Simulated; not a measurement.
EuFe2P2:

```xyz
5
Lattice="-1.8880 1.8880 5.4011 1.8880 -1.8880 5.4011 1.8880 1.8880 -5.4011" Properties=species:S:1:pos:R:3 pbc="T T T"
Eu    0.0000    0.0000    0.0000
Fe    1.8880    0.0000    2.7006
Fe    0.0000    1.8880    2.7006
P     0.0000    0.0000    3.7733
P     0.0000    0.0000    7.0290
```

The cell is a database's computed one.

| Item | Value |
| --- | --- |
| Program | unnamed code |
| Task | relaxation of cell and atoms |
| Functional | PBEsol |
| Potentials or basis | built-in PAW |
| Cutoff | 420 eV (not typed: the program's choice for these potentials) |
| k mesh | 10 × 10 × 10 |
| Occupations | fermi-dirac, width 0.05 eV |
| Spin | collinear spin, ferromagnetic start |
| Starting moments | [7.0, 3.0, 3.0, 0.0, 0.0] μB |
| Hubbard terms | Eu f U = 1 eV, Fe d U = 1 eV |

At the start: volume 15.40 Å³/atom.

Task: How do energy, volume and symmetry change on relaxing?

Result: It ends after 8 steps and the volume is 14.38 Å³/atom (-6.6 %); space group I4/mmm (No. 139, to 0.05 Å); moment 6.83 μB per cell.

Step by step:
| step | energy change (eV) | largest force (eV/Å) | volume (Å³) |
| --- | --- | --- | --- |
| 1 | 0.0000 | 0.1870 | 77.01 |
| 2 | -0.0713 | 0.0388 | 72.14 |
| 3 | -0.0804 | 0.0511 | 72.14 |
| 4 | -0.0836 | 0.0483 | 71.93 |
| 5 | -0.0837 | 0.0051 | 71.96 |
| 6 | -0.0838 | 0.0001 | 71.91 |
| 7 | -0.0819 | 0.0005 | 71.91 |
| 8 | -0.0819 | 0.0005 | 71.91 |

Final structure:
```xyz
5
Lattice="-1.8918 1.8918 5.0232 1.8918 -1.8918 5.0232 1.8918 1.8918 -5.0232" Properties=species:S:1:pos:R:3 pbc="T T T"
Eu    0.0000    0.0000    0.0000
Fe    1.8918    0.0000    2.5116
Fe    0.0000    1.8918    2.5116
P     0.0000    0.0000    3.5877
P     0.0000    0.0000    6.4587
```

Caveat: the magnetic or orbital state may not be the lowest; the plane-wave basis is chosen anew once the cell has moved, so the energies of steps on either side of that aren't comparable; only a ferromagnetic start was run, and an antiferromagnetic order may lie lower in energy; the PAW data sets come from PBE, with cores solved anew for the run's functional, which leaves a small shift of forces and pressure.

The PBEsol+U cell relaxation behind this (5 atoms in its input) took 13 min on 2 threads of Arm Neoverse V1, with a peak memory of 1.9 GiB. Command: `dft run input.yaml --threads 2 --pin off --max-ram 5632MiB --backend cpu --events-out ev --progress --plain --runs-dir out`. The host was shared, and the program was a development build.
